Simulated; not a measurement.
# ZrGeTe: a Ge atom hops into a vacancy

One Ge atom is taken out of a 2×2×1 supercell of ZrGeTe. How high is the barrier for its neighbour Ge18, 2.73 Å away, to move into the hole? The program relaxes both ends, then the band.

Program: an electronic-structure code. Level of theory: DFT PBE, plane waves, PAW, scalar-relativistic, no spin polarisation. These are calculated values, not measurements.

### Step 1. The structure to begin with

The cell holds 23 atoms (Ge7Te8Zr8): a = 7.749 Å, b = 7.749 Å, c = 8.700 Å, α = 90.00°, β = 90.00°, γ = 90.00°.

The empty site lies at (3.89, 3.87, -0.02) Å, and Ge18 starts at (5.82, 1.94, 0.00) Å. All atoms were shaken by about 0.02 Å to break the symmetry.

Its coordinates follow in the input file.

### Step 2. Relaxing the ends and the band

crystal.atoms is the first end and neb.final_atoms the second, which differs in Ge18 alone.

File input.yaml:

```yaml
crystal:
  lattice:
    - [7.748954, 0.0, 0.0]
    - [0.0, 7.748954, 0.0]
    - [0.0, 0.0, 8.699869]
  atoms:
    - { symbol: Zr, position: [-0.00330447, 0.25285713, 0.24263789] }
    - { symbol: Zr, position: [0.24735457, -0.00392003, 0.75669122] }
    - { symbol: Te, position: [0.00297009, 0.25240446, 0.62368384] }
    - { symbol: Te, position: [0.2528565, -0.00068798, 0.37954732] }
    - { symbol: Ge, position: [0.00249815, 0.00177725, -0.00228023] }
    - { symbol: Ge, position: [0.25204383, 0.25334384, -0.00147467] }
    - { symbol: Zr, position: [-0.00218775, 0.74850955, 0.24241483] }
    - { symbol: Zr, position: [0.25202244, 0.49348459, 0.75466492] }
    - { symbol: Te, position: [-0.00215417, 0.75092268, 0.62711872] }
    - { symbol: Te, position: [0.24610083, 0.49786516, 0.38040626] }
    - { symbol: Ge, position: [-0.00010549, 0.49799164, -0.00282193] }
    - { symbol: Ge, position: [0.2520241, 0.75061638, -0.00200665] }
    - { symbol: Zr, position: [0.49679165, 0.24989369, 0.24593442] }
    - { symbol: Zr, position: [0.75118232, -0.00071101, 0.75279803] }
    - { symbol: Te, position: [0.5001492, 0.25162111, 0.6246419] }
    - { symbol: Te, position: [0.75150564, 0.00017536, 0.37747376] }
    - { symbol: Ge, position: [0.50051749, -0.00032795, 0.00295683] }
    - { symbol: Ge, position: [0.75095619, 0.24988149, -0.00027876] }
    - { symbol: Zr, position: [0.49871513, 0.74604806, 0.24088782] }
    - { symbol: Zr, position: [0.74759975, 0.50237485, 0.75775415] }
    - { symbol: Te, position: [0.49734211, 0.74816867, 0.62171097] }
    - { symbol: Te, position: [0.74917925, 0.49800678, 0.37514502] }
    - { symbol: Ge, position: [0.74390028, 0.74852117, -0.00641953] }
kpoints:
  mp_grid: { grid: [2, 2, 2] }
magnetization:
  spin_polarized: false
scf:
  occupations: { method: fermi_dirac, width: 0.05 }
hamiltonian:
  pseudopotentials: { kind: paw }
  xc: pbe
basis:
  ecutwfc: 420
neb:
  images: 3
  relax_end_points: true
  climbing: true
  f_tol: 0.05
  max_iterations: 40
  order_check: false
  final_atoms:
    - { symbol: Zr, position: [-0.00330447, 0.25285713, 0.24263789] }
    - { symbol: Zr, position: [0.24735457, -0.00392003, 0.75669122] }
    - { symbol: Te, position: [0.00297009, 0.25240446, 0.62368384] }
    - { symbol: Te, position: [0.2528565, -0.00068798, 0.37954732] }
    - { symbol: Ge, position: [0.00249815, 0.00177725, -0.00228023] }
    - { symbol: Ge, position: [0.25204383, 0.25334384, -0.00147467] }
    - { symbol: Zr, position: [-0.00218775, 0.74850955, 0.24241483] }
    - { symbol: Zr, position: [0.25202244, 0.49348459, 0.75466492] }
    - { symbol: Te, position: [-0.00215417, 0.75092268, 0.62711872] }
    - { symbol: Te, position: [0.24610083, 0.49786516, 0.38040626] }
    - { symbol: Ge, position: [-0.00010549, 0.49799164, -0.00282193] }
    - { symbol: Ge, position: [0.2520241, 0.75061638, -0.00200665] }
    - { symbol: Zr, position: [0.49679165, 0.24989369, 0.24593442] }
    - { symbol: Zr, position: [0.75118232, -0.00071101, 0.75279803] }
    - { symbol: Te, position: [0.5001492, 0.25162111, 0.6246419] }
    - { symbol: Te, position: [0.75150564, 0.00017536, 0.37747376] }
    - { symbol: Ge, position: [0.50051749, -0.00032795, 0.00295683] }
    - { symbol: Ge, position: [0.50145442, 0.49929139, -0.0021706] }
    - { symbol: Zr, position: [0.49871513, 0.74604806, 0.24088782] }
    - { symbol: Zr, position: [0.74759975, 0.50237485, 0.75775415] }
    - { symbol: Te, position: [0.49734211, 0.74816867, 0.62171097] }
    - { symbol: Te, position: [0.74917925, 0.49800678, 0.37514502] }
    - { symbol: Ge, position: [0.74390028, 0.74852117, -0.00641953] }
```

Launch:

```sh
> dft run input.yaml --threads 4 --pin off --max-ram 8192MiB --backend cpu --events-out ev --progress --plain --runs-dir out
```

**Question.** What will these runs give? Wanted: relaxation of the ends; barrier forwards; barrier backwards; second end relative to first; highest image.

The runs gave:

| quantity | value |
| --- | --- |
| relaxation of the ends | 0.275 eV lower, moves up to 0.14 Å; 0.264 eV lower, moves up to 0.11 Å |
| barrier forwards | 0.76 eV |
| barrier backwards | 0.76 eV |
| second end relative to first | 0.000 eV |
| highest image | 2 of 0 to 4, climbing |
| band iterations | 4 |

**Reading.** The barrier from the first end is 0.76 eV, 29 times kT at 300 K, which at an assumed attempt frequency of 10^13 s⁻¹ means a rate near 10^0 s⁻¹. The ends differ by 1 meV at most. The input switches the test of curvatures off, so the top was not shown to be a first-order saddle. The top still moved by 6 meV in the last iteration, which bounds the digits to trust. The cell of 23 atoms is small, so the barrier is not converged with size.

The run behind this (23 atoms in its input) took 8.1 min (wall time) on 4 threads of Arm Neoverse V1. The host was shared, so the time is rough. The program was a development build.
